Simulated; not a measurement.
# Convergence of ZnPt

```
Zn Pt
1.0
     2.86400    0.00000    0.00000
     0.00000    2.86400    0.00000
     0.00000    0.00000    3.51000
Zn Pt
1 1
Direct
  0.50000 0.50000 0.50000
  0.00000 0.00000 0.00000
```

Atom numbers follow the list: Zn1, Pt2.

The conventional cell has a = 2.864 Å, b = 2.864 Å, c = 3.510 Å, α = 90.00°, β = 90.00°, γ = 90.00°. Around Zn (atom 1) lie 8 Pt at 2.68 Å and 4 Zn at 2.86 Å. Around Pt (atom 2) lie 8 Zn at 2.68 Å and 4 Pt at 2.86 Å.

The cell is COD entry 1522602, as deposited and not checked against the literature; nothing was relaxed.

Spin–orbit coupling is left out, though it moves levels of the heavy atoms by tenths of an eV or more.

These are results of an electronic-structure code, DFT, PBE, all-electron LAPW, scalar-relativistic, not measurements.

Numerical set-up: a Γ-centred 11×11×9 k mesh, Fermi–Dirac smearing of 0.05 eV, basis error target 0.25 meV/atom, no spin polarisation. One setting is then changed at a time.

| filling | energy at zero smearing less the base's (meV/atom) | P (GPa) | cutoff chosen (eV) |
| --- | --- | --- | --- |
| Fermi–Dirac 0.05 eV (base) | 0.0 | 2.50 | 320 |
| tetrahedron | -0.1 | – | 320 |
| cold 0.15 eV | 0.4 | 2.49 | 320 |
| Gaussian 0.05 eV | 0.1 | 2.49 | 320 |
| Fermi–Dirac 0.28 eV | 1.5 | 2.91 | 320 |
| Methfessel–Paxton 0.2 eV | 0.1 | 2.50 | 320 |

Run times: 6 timed runs behind this (inputs of 2 atoms) needed 20 to 74 s of wall time each (median 22 s), on one thread of Intel Xeon 6975P-C (Granite Rapids), where recorded. Launch command: `dft run input.yaml --threads 1 --pin off --max-ram 2048MiB --backend cpu --events-out ev --progress --plain --runs-dir out`. Some hosts were shared, so the times are rough. The program was a development build.
